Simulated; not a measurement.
NaTiO2:

```
CELL_PARAMETERS angstrom
1.50659 0.86983 5.39905
-1.50659 0.86983 5.39905
0.00000 -1.73966 5.39905
ATOMIC_POSITIONS crystal
Ti 0.50000 0.50000 0.50000
Na 0.00000 0.00000 0.00000
O 0.23620 0.23620 0.23620
O 0.76380 0.76380 0.76380
```

The cell comes from a database or a generator and needn't be the stable form of this composition.

Base run:

| Item | Value |
| --- | --- |
| Program | unnamed code |
| Functional | PBEsol |
| Potentials or basis | built-in PAW |
| Cutoff | 420 eV (not typed: the program's choice for these potentials) |
| k mesh | 10 × 10 × 10 |
| Occupations | fermi-dirac, width 0.05 eV |
| Spin | no spin polarisation |
| Hubbard terms | Ti d U = 5 eV |

Its results: band gap on the k mesh none (metal or under the smearing width); pressure -0.3 GPa; largest force 0.089 eV/Å.

Question: The run is repeated on the same cell with these changes: hubbard terms from Ti d U = 5 eV to Ti d U = 1 eV. What comes out?

Answer: Band gap on the k mesh none (metal or under the smearing width); pressure -3.2 GPa; largest force 0.012 eV/Å.

Caveats: an odd number of electrons without spin polarisation forces a metal; a magnetic or distorted state may lie lower; U without spin polarisation on a metal has little footing; the PAW data sets come from PBE, with cores solved anew for the run's functional, which leaves a small shift of forces and pressure.

Cost: of two timed runs behind this (inputs of 4 atoms), the shorter took 11 s of wall time and the longer 12 s, on 2 threads of Arm Neoverse V2. Launch command: `dft run input.yaml --threads 2 --pin off --max-ram 5632MiB --backend cpu --events-out ev --progress --plain --runs-dir out`. The hosts were shared, so the times are rough. The program was a development build.
